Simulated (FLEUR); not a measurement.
CrBr2:

```
Br Cr
1.0
     3.74467   -1.83106    0.00000
     3.74467    1.83106    0.00000
    -0.72685    0.00000    6.46595
Br Cr
2 1
Direct
  0.35423 0.35423 0.76677
  0.64577 0.64577 0.23323
  0.00000 0.00000 0.00000
```

The cell is a database's computed one.

Base run:

- Program: FLEUR MaX-R8.1 (later development tree)
- Functional: LDA
- Potentials or basis: all-electron
- Basis: FLAPW
- Kmax: 4.39 1/bohr
- k mesh: 8 × 8 × 4
- Occupations: fermi-dirac, width 0.05 eV
- Spin: collinear spin, ferromagnetic start
- Starting moments: [0.0, 0.0, 3.001] μB

Its results: band gap on the k mesh 0.27 eV, indirect (least direct gap 0.48 eV); net moment 4.00 μB per cell; site moments Br -0.01; Cr +3.53 μB.

**Question.** The run is repeated on the same cell with these changes: functional from LDA to PBEsol. What comes out?

**Answer.** Band gap on the k mesh 0.41 eV, indirect (least direct gap 0.61 eV); net moment 4.00 μB per cell; site moments Br -0.02; Cr +3.54 μB.

A k mesh can miss the band edges.

Wall time of the runs with 3 atoms in the input: LDA band structure, 4.3 min on 4 MPI ranks of Intel Xeon Platinum 8375C (Ice Lake); PBEsol band structure, 4.4 min on 4 MPI ranks of Intel Xeon Platinum 8488C (Sapphire Rapids). The times give a sense of scale, and aren't a controlled comparison. The hosts were shared with other jobs.
